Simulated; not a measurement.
# Band table of AlAs

```xyz
2
Lattice="0.0566 2.8587 2.8587 2.8587 0.0566 2.8587 2.8587 2.8587 0.0566" Properties=species:S:1:pos:R:3 pbc="T T T"
Al    0.0000    0.0000    0.0000
As    4.3305    4.3305    4.3305
```

Atoms are numbered in the order listed.

The cell comes from COD entry 1540257, which wasn't checked; take it as a given geometry. The listed cell was then made from it by scaling, straining or moving an atom.

All numbers below come from DFT, PBEsol, all-electron LAPW, scalar-relativistic.

Numerical set-up: a Γ-centred 11×11×11 k mesh, Fermi–Dirac smearing of 0.05 eV, basis error target 1 meV/atom, no spin polarisation.

Path points, in fractions of the reciprocal vectors: Γ (0.000, 0.000, 0.000), T (-0.500, -0.500, -0.500), H2 (-0.500, -0.245, -0.755), H0 (-0.245, 0.245, -0.500), L (0.000, 0.000, -0.500), S0 (0.000, 0.373, -0.373), S2 (-0.373, 0.000, -0.627), F (-0.500, 0.000, -0.500). Levels in eV from the valence-band top; bands 14 to 19, counted from the lowest band of the run. The gap is 1.28 eV, indirect from Γ to F (-0.5, 0, -0.5).

```
# k(1/Å) point b14 b15 b16 b17 b18 b19
0.000 Γ -11.94 -0.12 0.00 0.00 1.89 4.01
0.188 - -11.84 -1.20 -0.09 -0.09 2.67 4.17
0.377 - -11.58 -2.78 -0.31 -0.31 2.83 4.84
0.565 - -11.19 -4.20 -0.53 -0.53 2.56 4.92
0.754 - -10.80 -5.24 -0.69 -0.69 2.34 4.79
0.942 T -10.62 -5.63 -0.74 -0.74 2.27 4.73
1.104 - -10.57 -5.57 -1.32 -0.87 2.81 4.48
1.266 - -10.42 -5.39 -2.31 -1.26 3.56 4.23
1.427 - -10.22 -5.18 -3.10 -1.85 3.90 4.52
1.589 - -10.02 -5.09 -3.38 -2.50 4.14 5.17
1.750 H2 -9.93 -5.12 -3.25 -2.89 4.17 5.34
1.903 - -9.95 -5.15 -3.37 -2.53 3.21 5.23
2.055 - -9.97 -5.20 -3.48 -2.00 2.20 5.16
2.208 - -9.97 -5.20 -3.48 -2.00 2.20 5.16
2.360 - -9.95 -5.15 -3.37 -2.53 3.21 5.23
2.512 H0 -9.93 -5.12 -3.25 -2.89 4.17 5.34
2.668 - -9.98 -5.12 -3.41 -2.44 3.87 4.64
2.823 - -10.13 -5.22 -3.12 -1.84 3.57 4.11
2.979 - -10.31 -5.42 -2.36 -1.33 3.13 4.05
3.134 - -10.43 -5.58 -1.43 -1.01 2.44 4.42
3.290 L -10.48 -5.64 -0.91 -0.90 1.96 4.42
3.484 - -10.68 -5.21 -0.85 -0.83 2.05 4.51
3.677 - -11.12 -4.12 -0.69 -0.65 2.29 4.66
3.871 - -11.55 -2.65 -0.45 -0.38 2.59 4.58
4.064 - -11.84 -1.06 -0.22 -0.12 2.50 4.26
4.258 Γ -11.94 -0.12 0.00 0.00 1.89 4.01
4.494 - -11.79 -1.31 -0.44 -0.12 2.69 4.28
4.730 - -11.36 -3.02 -1.43 -0.32 3.33 4.48
4.967 - -10.77 -4.31 -2.56 -0.77 3.41 5.14
5.203 - -10.23 -4.98 -3.42 -1.37 2.75 6.13
5.439 S0 -9.98 -5.20 -3.49 -1.91 2.04 5.14
5.572 - -9.99 -5.16 -3.50 -2.02 2.50 5.53
5.705 - -10.01 -5.13 -3.41 -2.27 3.45 4.90
5.838 - -10.01 -5.13 -3.41 -2.27 3.45 4.90
5.971 - -9.99 -5.16 -3.50 -2.02 2.50 5.53
6.103 S2 -9.98 -5.20 -3.49 -1.91 2.04 5.14
6.184 - -9.95 -5.28 -3.25 -2.05 1.85 4.24
6.265 - -9.95 -5.36 -2.92 -2.16 1.67 3.42
6.346 - -9.96 -5.42 -2.56 -2.24 1.51 2.76
6.427 - -9.96 -5.46 -2.30 -2.25 1.36 2.34
6.508 F -9.96 -5.48 -2.31 -2.13 1.28 2.20
```

The run behind this (2 atoms in its input) took 51 s of wall time on one thread of Intel Xeon Platinum 8488C (Sapphire Rapids), with a peak memory of 0.48 GiB. Launch command: `dft run input.yaml --threads 1 --pin off --max-ram 3072MiB --backend cpu --events-out ev --progress --plain --runs-dir out`. The host was shared, so the time is rough. The program was a development build.
